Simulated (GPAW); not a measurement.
# SiC (Moissanite 3C): band structure with vdW-DF

**Experimental background.**

“Insight into the structural, elastic and electronic properties of a new orthorhombic 6O-SiC polytype”, 2020, pmc:7200658 quotes, for a bulk crystal of SiC: band gap 2.4 eV (indirect).

The system is SiC (Moissanite 3C).

```
Si C
1.0
     0.00000    2.17900    2.17900
     2.17900    0.00000    2.17900
     2.17900    2.17900    0.00000
Si C
1 1
Direct
  0.00000 0.00000 0.00000
  0.25000 0.25000 0.25000
```

* Program: GPAW 26.7.0
* Task: band structure
* Functional: vdW-DF
* Potentials or basis: GPAW PAW data sets (gpaw-data 1.2.1)
* Cutoff: 800 eV
* Basis: pw
* k mesh: 10 × 10 × 10
* Occupations: fermi-dirac, width 0.05 eV
* Spin: no spin polarisation
* Maxiter: 150
* Band path: GXWKGLUWLK,UX
* Band points: 80

* Band gap on the k mesh: 1.64 eV, indirect (least direct gap 4.78 eV)
* Band gap along the path: 1.64 eV, indirect (least direct gap 4.78 eV)

Levels at the corners of the path, in eV from the valence-band top:
```
point  band 1  band 2  band 3  band 4  band 5  band 6  band 7  band 8
    Γ  -15.30    0.00    0.00    0.00    6.47    7.43    7.43    7.43
    X  -10.37   -7.70   -3.13   -3.13    1.64    4.57   14.16   14.16
    W  -10.15   -6.95   -4.87   -4.55    5.41    9.56    9.62   10.04
    K  -10.37   -7.19   -5.40   -2.55    3.37    7.96   11.99   12.61
    Γ  -15.30    0.00    0.00    0.00    6.47    7.43    7.43    7.43
    L  -11.80   -8.39   -1.04   -1.04    5.61    7.39    7.39   10.38
    U  -10.37   -7.19   -5.40   -2.55    3.37    7.96   11.99   12.61
    W  -10.15   -6.95   -4.87   -4.55    5.41    9.56    9.62   10.04
    L  -11.80   -8.39   -1.04   -1.04    5.61    7.39    7.39   10.38
    K  -10.37   -7.19   -5.40   -2.55    3.37    7.96   11.99   12.61
    U  -10.37   -7.19   -5.40   -2.55    3.37    7.96   11.99   12.61
    X  -10.37   -7.70   -3.13   -3.13    1.64    4.57   14.16   14.16
```

Wall time 29 s on 1 thread of Arm Neoverse V1 (shared host), peak memory 0.22 GiB.

Measured gap of SiC: 2.4 eV (indirect; quoted in “Insight into the structural, elastic and electronic properties of a new orthorhombic 6O-SiC polytype”, 2020, pmc:7200658). This calculation gives 1.64 eV (-0.76 eV). The value is that of vdW-DF, without temperature or zero-point motion.
